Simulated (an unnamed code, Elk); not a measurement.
**Deep levels in ZrIr**

```
CELL_PARAMETERS angstrom
3.31800 0.00000 0.00000
0.00000 3.31800 0.00000
0.00000 0.00000 3.31800
ATOMIC_POSITIONS crystal
Zr 0.50000 0.50000 0.50000
Ir 0.00000 0.00000 0.00000
```

Atom numbers follow the list: Zr1, Ir2.

Conventional cell: a = 3.318 Å, b = 3.318 Å, c = 3.318 Å, α = 90.00°, β = 90.00°, γ = 90.00°. Zr (atom 1) is surrounded by 8 Ir at 2.87 Å. Ir (atom 2) has 8 Zr at 2.87 Å as nearest neighbours.

The cell is COD entry 1523583, as deposited and not checked against the literature; nothing was relaxed.

Spin polarisation is left out, and whether a magnetic state lies lower isn't shown here.

Level of theory: DFT, PBE, all-electron APW+lo, Dirac cores, scalar-relativistic bands (Elk 11.2.3 with local patches).

Settings: a Γ-centred 9×9×9 k mesh, Fermi–Dirac smearing of 0.0816 eV, R·Kmax = 8 on the mean sphere radius, lmax = 10, no spin polarisation; the unnamed code's LAPW agrees with Elk's plain run of this crystal in finding no gap (where the two part, Elk's levels and gaps are left out).

Levels are Kohn–Sham eigenvalues in eV below the Fermi level. Cores are solved by the Dirac equation on point nuclei, without Breit or QED terms; the bands are scalar-relativistic. These are initial-state values: measured binding energies are usually larger (except deep s levels of the heaviest atoms), while splittings and shifts carry over better.

Zr1 (sphere radius 2.41 bohr, 37.47 e inside): 1s 17812.1, 2s 2463.1, 2p1/2 2254.3, 2p3/2 2168.4, 3s 399.31, 3p1/2 321.56, 3p3/2 307.89, 3d3/2 170.86, 3d5/2 168.37

List the core levels of Ir2.

1s 76016.9, 2s 13283.6, 2p1/2 12722.8, 2p3/2 11094.9, 3s 3102.6, 3p1/2 2851.8, 3p3/2 2495.3, 3d3/2 2077.2, 3d5/2 2000.2, 4s 657.57, 4p1/2 551.77, 4p3/2 467.46, 4d3/2 294.24, 4d5/2 278.59, 5s 92.13.

What are the spin–orbit splittings of the core shells of Zr1?

2p 85.9 eV, 3p 13.7 eV, 3d 2.5 eV.

Shifts from these values (positive: deeper below the Fermi level) under changes of the run:

```json
{"change": "volume scaled by 0.97", "Zr1 1s (eV)": "-0.12", "Zr1 3d5/2 (eV)": "-0.11", "Ir2 1s (eV)": "+0.05", "Ir2 5s (eV)": "+0.08"}
{"change": "volume scaled by 1.03", "Zr1 1s (eV)": "+0.12", "Zr1 3d5/2 (eV)": "+0.11", "Ir2 1s (eV)": "-0.05", "Ir2 5s (eV)": "-0.07"}
{"change": "functional revPBE", "Zr1 1s (eV)": "+0.95", "Zr1 3d5/2 (eV)": "+0.01", "Ir2 1s (eV)": "?", "Ir2 5s (eV)": "-0.01"}
{"change": "functional AM05", "Zr1 1s (eV)": "?", "Zr1 3d5/2 (eV)": "+0.01", "Ir2 1s (eV)": "-58.26", "Ir2 5s (eV)": "+0.06"}
```

Give the missing entry: row "functional revPBE", column "Ir2 1s (eV)".

+1.86.

What belongs in the row "functional AM05", column "Zr1 1s (eV)"?

-24.21.

Wall times with 2 atoms in the input: unnamed code, 41 s, on one thread of Arm Neoverse N1 or Intel Xeon Platinum 8488C (Sapphire Rapids), where recorded. The times give a sense of scale. Some hosts were shared, so the times are rough. The unnamed code was a development build.
